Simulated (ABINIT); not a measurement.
# AlPt3 (Pm-3m) in ABINIT: reference runs

Aim: a first look at AlPt3 with PBE, on the cell as given.

Program: ABINIT 10.8.3 (patched build). These are calculated values, not measurements. Logs are shortened: lines on timing, memory, paths and dates and some standing lists are left out, and cuts for length are marked. The log counts tension as positive stress, the text compression.

**1. Starting point**

Symmetry: Pm-3m, No. 221, cubic system. The conventional cell has a = 3.890 Å, b = 3.890 Å, c = 3.890 Å, α = 90.00°, β = 90.00°, γ = 90.00°. Pt (site symmetry 4/mmm) is surrounded by 8 Pt at 2.75 Å and 4 Al at 2.75 Å. Al (site symmetry m-3m) is surrounded by 12 Pt at 2.75 Å.

The cell comes from a database or a generator and needn't be the stable form of this composition.

**2. Single point, PBE**

Input file run.abi:

```
# Pseudopotentials
pp_dirpath "./"
pseudos "Pt.GGA_PBE-JTH.xml, Al.GGA_PBE-JTH.xml"

# Structure
acell 3*1.0
rprim
     7.3509056321     0.0000000000     0.0000000000
     0.0000000000     7.3509056321     0.0000000000
     0.0000000000     0.0000000000     7.3509056321
ntypat 2
znucl 78 13
natom 4
typat 1 1 1 2
xred
     0.5000000000     0.0000000000     0.5000000000
     0.5000000000     0.5000000000     0.0000000000
     0.0000000000     0.5000000000     0.5000000000
     0.0000000000     0.0000000000     0.0000000000

# Plane-wave basis
ecut 16.0
pawecutdg 32.0
pawxcdev 0

# k points
kptopt 1
ngkpt 7 7 7
nshiftk 1
shiftk 0.0 0.0 0.0

# Exchange and correlation
ixc 11

# Bands and occupations
nband 21
occopt 3
tsmear 0.05 eV

# SCF cycle
nstep 100
tolvrs 1.0e-9

# Output
iomode 3
prtwf 0
prtden 0
prteig 0
prtebands 0
enunit 2
```

Potentials or basis: JTH PAW PBE v2.0.

Launch:

```sh
$ abinit run.abi > log 2>&1
```

run.abo:

```text
.Version 10.8.3 of ABINIT
 Symmetries : space group Pm -3 m (#221); Bravais cP (primitive cubic)
================================================================================
 Values of the parameters that define the memory need of the present run
     intxc =       0    ionmov =       0      iscf =      17    lmnmax =      18
     lnmax =       6     mgfft =      30  mpssoang =       3    mqgrid =    3001
     natom =       4  nloc_mem =       2    nspden =       1   nspinor =       1
    nsppol =       1      nsym =      48    n1xccc =       1    ntypat =       2
    occopt =       3   xclevel =       2
       mpw =        1235          nfft =       27000          nkpt =          20
 PAW method is used; the additional fine FFT grid is defined by:
   mgfftf=        40    nfftf =     64000
================================================================================
================================================================================

--------------------------------------------------------------------------------
------------- Echo of variables that govern the present computation ------------
--------------------------------------------------------------------------------
 -outvars: echo values of preprocessed input variables --------
            acell      1.0000000000E+00  1.0000000000E+00  1.0000000000E+00 Bohr
              amu      1.95080000E+02  2.69815390E+01
             ecut      1.60000000E+01 Hartree
           enunit           2
              ixc          11
         kptrlatt        7    0    0      0    7    0      0    0    7
          kptrlen      5.14563394E+01
            natom           4
            nband          21
            ngfft          30      30      30
          ngfftdg          40      40      40
             nkpt          20
            nstep         100
             nsym          48
           ntypat           2
           occopt           3
        pawecutdg      3.20000000E+01 Hartree
         pawxcdev           0
           prtden           0
        prtebands           0
           prteig           0
            prtwf           0
            rprim      7.3509056321E+00  0.0000000000E+00  0.0000000000E+00
                       0.0000000000E+00  7.3509056321E+00  0.0000000000E+00
                       0.0000000000E+00  0.0000000000E+00  7.3509056321E+00
          spgroup         221
           tolvrs      1.00000000E-09
           tsmear      1.83746611E-03 Hartree
            typat      1  1  1  2
           useylm           1
           xangst      1.9449658687E+00  0.0000000000E+00  1.9449658687E+00
                       1.9449658687E+00  1.9449658687E+00  0.0000000000E+00
                       0.0000000000E+00  1.9449658687E+00  1.9449658687E+00
                       0.0000000000E+00  0.0000000000E+00  0.0000000000E+00
            xcart      3.6754528161E+00  0.0000000000E+00  3.6754528161E+00
                       3.6754528161E+00  3.6754528161E+00  0.0000000000E+00
                       0.0000000000E+00  3.6754528161E+00  3.6754528161E+00
                       0.0000000000E+00  0.0000000000E+00  0.0000000000E+00
             xred      5.0000000000E-01  0.0000000000E+00  5.0000000000E-01
                       5.0000000000E-01  5.0000000000E-01  0.0000000000E+00
                       0.0000000000E+00  5.0000000000E-01  5.0000000000E-01
                       0.0000000000E+00  0.0000000000E+00  0.0000000000E+00
            znucl       78.00000   13.00000

================================================================================

 chkinp: Checking input parameters for consistency.

================================================================================
== DATASET  1 ==================================================================

--- !DatasetInfo
iteration_state: {dtset: 1, }
dimensions: {natom: 4, nkpt: 20, mband: 21, nsppol: 1, nspinor: 1, nspden: 1, mpw: 1235, }
cutoff_energies: {ecut:  16.0, pawecutdg:  32.0, }
electrons: {nelect:   3.30000000E+01, charge:   0.00000000E+00, occopt:   3.00000000E+00, tsmear:   1.83746611E-03, }
meta: {optdriver: 0, ionmov: 0, optcell: 0, iscf: 17, paral_kgb: 0, }
...

 Exchange-correlation functional for the present dataset will be:
  GGA: Perdew-Burke-Ernzerhof functional - ixc=11
  J.P.Perdew, K.Burke, M.Ernzerhof, PRL 77, 3865 (1996)

 Real(R)+Recip(G) space primitive vectors, cartesian coordinates (Bohr,Bohr^-1):
 R(1)=  7.3509056  0.0000000  0.0000000  G(1)=  0.1360377  0.0000000  0.0000000
[... 100 lines left out ...]
- [ -0.00000000E+00,  -0.00000000E+00,  -0.00000000E+00, ]
- [ -0.00000000E+00,  -0.00000000E+00,  -0.00000000E+00, ]
force_length_stats: {min:   0.00000000E+00, max:   0.00000000E+00, mean:   0.00000000E+00, }
...

 Integrated electronic density in atomic spheres:
 ------------------------------------------------
 Atom  Sphere_radius  Integrated_density
    1        2.51622          8.72427890
    2        2.51622          8.72427890
    3        2.51622          8.72427890
    4        1.90363          0.71451018

================================================================================

 ----iterations are completed or convergence reached----

 Mean square residual over all n,k,spin=   79.772E-08; max=  23.126E-05
 reduced coordinates (array xred) for    4 atoms
       0.500000000000      0.000000000000      0.500000000000
       0.500000000000      0.500000000000      0.000000000000
       0.000000000000      0.500000000000      0.500000000000
       0.000000000000      0.000000000000      0.000000000000
 rms dE/dt=  0.0000E+00; max dE/dt=  0.0000E+00; dE/dt below (all hartree)
    1       0.000000000000      0.000000000000      0.000000000000
    2       0.000000000000      0.000000000000      0.000000000000
    3       0.000000000000      0.000000000000      0.000000000000
    4       0.000000000000      0.000000000000      0.000000000000

 cartesian coordinates (angstrom) at end:
    1      1.94496586868343     0.00000000000000     1.94496586868343
    2      1.94496586868343     1.94496586868343     0.00000000000000
    3      0.00000000000000     1.94496586868343     1.94496586868343
    4      0.00000000000000     0.00000000000000     0.00000000000000

 cartesian forces (hartree/bohr) at end:
    1     -0.00000000000000    -0.00000000000000    -0.00000000000000
    2     -0.00000000000000    -0.00000000000000    -0.00000000000000
    3     -0.00000000000000    -0.00000000000000    -0.00000000000000
    4     -0.00000000000000    -0.00000000000000    -0.00000000000000
 frms,max,avg= 0.0000000E+00 0.0000000E+00   0.000E+00  0.000E+00  0.000E+00 h/b

 cartesian forces (eV/Angstrom) at end:
    1     -0.00000000000000    -0.00000000000000    -0.00000000000000
    2     -0.00000000000000    -0.00000000000000    -0.00000000000000
    3     -0.00000000000000    -0.00000000000000    -0.00000000000000
    4     -0.00000000000000    -0.00000000000000    -0.00000000000000
 frms,max,avg= 0.0000000E+00 0.0000000E+00   0.000E+00  0.000E+00  0.000E+00 e/A
 length scales=  1.000000000000  1.000000000000  1.000000000000 bohr
              =  0.529177210544  0.529177210544  0.529177210544 angstroms
 Fermi (or HOMO) energy (hartree) =   0.35418   Average Vxc (hartree)=  -0.44001
 Eigenvalues (hartree) for nkpt=  20  k points:
 kpt#   1, nband= 21, wtk=  0.00292, kpt=  0.0000  0.0000  0.0000 (reduced coord)
  -0.03914    0.08424    0.13506    0.13506    0.13506    0.13524    0.13524    0.26257
   0.26257    0.26257    0.31927    0.31927    0.35792    0.36140    0.36140    0.36140
   0.37635    0.37635    0.37635    0.57818    0.61881
      occupation numbers for kpt#   1
   2.00000    2.00000    2.00000    2.00000    2.00000    2.00000    2.00000    2.00000
   2.00000    2.00000    2.00000    2.00000    0.23128    0.03861    0.03861    0.03861
   0.00001    0.00001    0.00001    0.00000    0.00000
 prteigrs : prtvol=0 or 1, do not print more k-points.

 Fermi (or HOMO) energy (eV) =   9.63785   Average Vxc (eV)= -11.97328
 Eigenvalues (   eV  ) for nkpt=  20  k points:
 kpt#   1, nband= 21, wtk=  0.00292, kpt=  0.0000  0.0000  0.0000 (reduced coord)
  -1.06512    2.29229    3.67511    3.67511    3.67511    3.68002    3.68002    7.14493
   7.14493    7.14493    8.68787    8.68787    9.73957    9.83424    9.83424    9.83424
  10.24111   10.24111   10.24111   15.73299   16.83866
 prteigrs : prtvol=0 or 1, do not print more k-points.

--- !EnergyTerms
iteration_state     : {dtset: 1, }
comment             : Components of total free energy in Hartree
kinetic             :  2.48589599168455E+01
hartree             :  9.88374177690618E+00
xc                  : -9.79652155454704E+00
Ewald energy        : -9.05393010319372E+01
psp_core            :  7.64542499984510E+00
local_psp           : -3.37771927753304E+01
PAW spherical_terms :  8.45607891006776E+00
internal            : -8.32688097581501E+01
'-kT*entropy'       : -8.56319347805611E-04
total_energy        : -8.32696660774979E+01
total_energy_eV     : -2.26588304620866E+03
...

--- !EnergyTermsDC
iteration_state     : {dtset: 1, }
comment             : '"Double-counting" decomposition of free energy'
band_energy         :  7.06579028685937E+00
Ewald energy        : -9.05393010319372E+01
psp_core            :  7.64542499984510E+00
xc_dc               : -8.43497634394217E+00
PAW spherical_terms :  9.94306815740376E-01
internal            : -8.32687552734345E+01
'-kT*entropy'       : -8.56319347805611E-04
total_energy_dc     : -8.32696115927823E+01
total_energy_dc_eV  : -2.26588156360402E+03
...

--- !EnergyTermsWithPAWCore
iteration_state     : {dtset: 1, }
comment             : 'Components of total free energy, including PAW core contributions'
Total energy        : -5.54841400488064E+04
Total energy DC     : -5.54841399943217E+04
Total energy (eV)   : -1.50980036539417E+06
Total energy DC (eV): -1.50980036391157E+06
...

 Cartesian components of stress tensor (hartree/bohr^3)
  sigma(1 1)= -1.94514609E-04  sigma(3 2)=  0.00000000E+00
  sigma(2 2)= -1.94514609E-04  sigma(3 1)=  0.00000000E+00
  sigma(3 3)= -1.94514609E-04  sigma(2 1)=  0.00000000E+00

-Cartesian components of stress tensor (GPa)         [Pressure=  5.7228E+00 GPa]
- sigma(1 1)= -5.72281736E+00  sigma(3 2)=  0.00000000E+00
- sigma(2 2)= -5.72281736E+00  sigma(3 1)=  0.00000000E+00
- sigma(3 3)= -5.72281736E+00  sigma(2 1)=  0.00000000E+00

== END DATASET(S) ==============================================================
================================================================================

 -outvars: echo values of variables after computation  --------
            acell      1.0000000000E+00  1.0000000000E+00  1.0000000000E+00 Bohr
           etotal     -8.3269611593E+01
            fcart     -0.0000000000E+00 -0.0000000000E+00 -0.0000000000E+00
                      -0.0000000000E+00 -0.0000000000E+00 -0.0000000000E+00
                      -0.0000000000E+00 -0.0000000000E+00 -0.0000000000E+00
                      -0.0000000000E+00 -0.0000000000E+00 -0.0000000000E+00
            rprim      7.3509056321E+00  0.0000000000E+00  0.0000000000E+00
                       0.0000000000E+00  7.3509056321E+00  0.0000000000E+00
                       0.0000000000E+00  0.0000000000E+00  7.3509056321E+00
           strten     -1.9451460859E-04 -1.9451460859E-04 -1.9451460859E-04
                       0.0000000000E+00  0.0000000000E+00  0.0000000000E+00
           xangst      1.9449658687E+00  0.0000000000E+00  1.9449658687E+00
                       1.9449658687E+00  1.9449658687E+00  0.0000000000E+00
                       0.0000000000E+00  1.9449658687E+00  1.9449658687E+00
                       0.0000000000E+00  0.0000000000E+00  0.0000000000E+00
             xred      5.0000000000E-01  0.0000000000E+00  5.0000000000E-01
                       5.0000000000E-01  5.0000000000E-01  0.0000000000E+00
                       0.0000000000E+00  5.0000000000E-01  5.0000000000E-01
                       0.0000000000E+00  0.0000000000E+00  0.0000000000E+00
 Calculation completed.
```

It took 27 s on 1 thread of Intel Xeon Platinum 8488C (Sapphire Rapids), shared host; peak memory 0.13 GiB.

What came out:

```yaml
Free_energy: -2265.8816 eV
Pressure: 5.7 GPa
Band_gap_on_the_k_mesh: none (metal or under the smearing width)
Valence_electrons_inside_the_program's_atomic_spheres: Pt 8.72; Al 0.71
```

Spin-orbit coupling is left out, which matters for the levels of Pt.
